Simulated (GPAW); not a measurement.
Runs of GPAW 26.7.0 on Sb. The structure is cubic, space group Im-3m (No. 229). The conventional cell has a = 3.743 Å, b = 3.743 Å, c = 3.743 Å, α = 90.00°, β = 90.00°, γ = 90.00°. Sb (site symmetry m-3m) is surrounded by 8 Sb at 3.24 Å. This isn't the form of Sb at room conditions, which is rhombohedral.

```tsv
task	level	potentials or basis	cell	k mesh	cutoff (eV)	maxiter	optimizer	fmax	max steps	convergence	mesh quality	gap on the mesh (eV)	pressure (GPa)	relaxed volume (Å³/atom)
relaxation of cell and atoms	PBEsol	PAW data sets generated in the run's folder for this functional, pw	relaxed	10 × 10 × 10	600	150	BFGS	0.02 eV/Å	60	density=1e-05 forces=0.0001	not flagged	none	0.0	26.07
band structure	r2SCAN	GPAW PAW data sets (gpaw-data 1.2.1), pw	as given	10 × 10 × 10	600	150	-	-	-	-	not flagged	-	2.3	-
relaxation of cell and atoms	PBEsol+D3(BJ)	PAW data sets generated in the run's folder for this functional, pw	relaxed	10 × 10 × 10	600	150	BFGS	0.02 eV/Å	60	density=1e-05 forces=0.0001	not flagged	none	0.1	24.75
single point	PBE0	GPAW PAW data sets (gpaw-data 1.2.1), pw	as given	5 × 5 × 5	450	60	-	-	-	-	coarse	none	-	-
single point	r2SCAN	GPAW PAW data sets (gpaw-data 1.2.1), pw	as given	8 × 8 × 8	450	120	-	-	-	default	not flagged	none	(a)	-
```

Alike in all rows: no spin polarisation; smearing fermi-dirac 0.05 eV.

**Question.** Estimate the missing entries.

**Answer.** (a) -0.7.

Caveats: some runs use coarse meshes; the PAW data sets were made with another functional, which shifts forces and pressure a little (some runs); the real-space grid changes only in steps as the cell moves (some runs); pairwise dispersion overbinds metals, which lowers pressure and volume (some runs); the cutoff is short for stress and forces, so pressures can be off by a GPa or more (some runs).

A k mesh can miss the band edges, and the runs leave out spin-orbit coupling on Sb.

A gap of «none» marks a metal or a gap under the smearing width.

Not every run made on this cell is shown here.

Wall-clock times: r2SCAN single point, 11 s on one thread; PBEsol cell relaxation, 27 s on one thread; PBEsol+D3(BJ) cell relaxation, 33 s on one thread; r2SCAN band structure, 54 s on one thread; PBE0 single point, 5.7 min on 4 MPI ranks. They ran on Arm Neoverse V1 or Arm Neoverse V2. This isn't a like-for-like benchmark. The hosts were shared with other jobs.
